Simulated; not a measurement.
# Ge: the effect of functional

The system is Ge.

```
CELL_PARAMETERS angstrom
0.00000 2.88574 5.11566
2.63050 0.00000 5.11566
2.63050 2.88574 0.00000
ATOMIC_POSITIONS crystal
Ge 0.72649 0.27351 0.72649
Ge 0.27351 0.72649 0.27351
Ge 0.21813 0.21813 0.78187
Ge 0.78187 0.78187 0.21813
```

This isn't the form of Ge at room conditions, which is diamond.

Alike in all runs:

* Program: an electronic-structure code
* Task: band structure
* Potentials or basis: all-electron LAPW, scalar-relativistic
* Basis error allowed: 0.002 eV/atom
* k mesh: 7 × 7 × 7
* Occupations: fermi-dirac, width 0.05 eV
* Spin: no spin polarisation

One run gave: pressure -3.5 GPa; largest force 0.04 eV/Å. Which functional did it use?
A. r2SCAN
B. LDA
C. PBEsol

C.

```csv
functional,cutoff,pressure (GPa),largest force (eV/Å)
PBEsol,247 eV (chosen from the basis error),-3.5,0.04
LDA,247 eV (chosen from the basis error),-5.1,0.04
r2SCAN,246 eV (chosen from the basis error),-2.5,0.05
```

Wall times with 4 atoms in the input: PBEsol band structure, 45 s; LDA band structure, 46 s; r2SCAN band structure, 52 s. They ran on 2 threads of Arm Neoverse V1. This isn't a like-for-like benchmark. The hosts were shared, and the program was a development build.
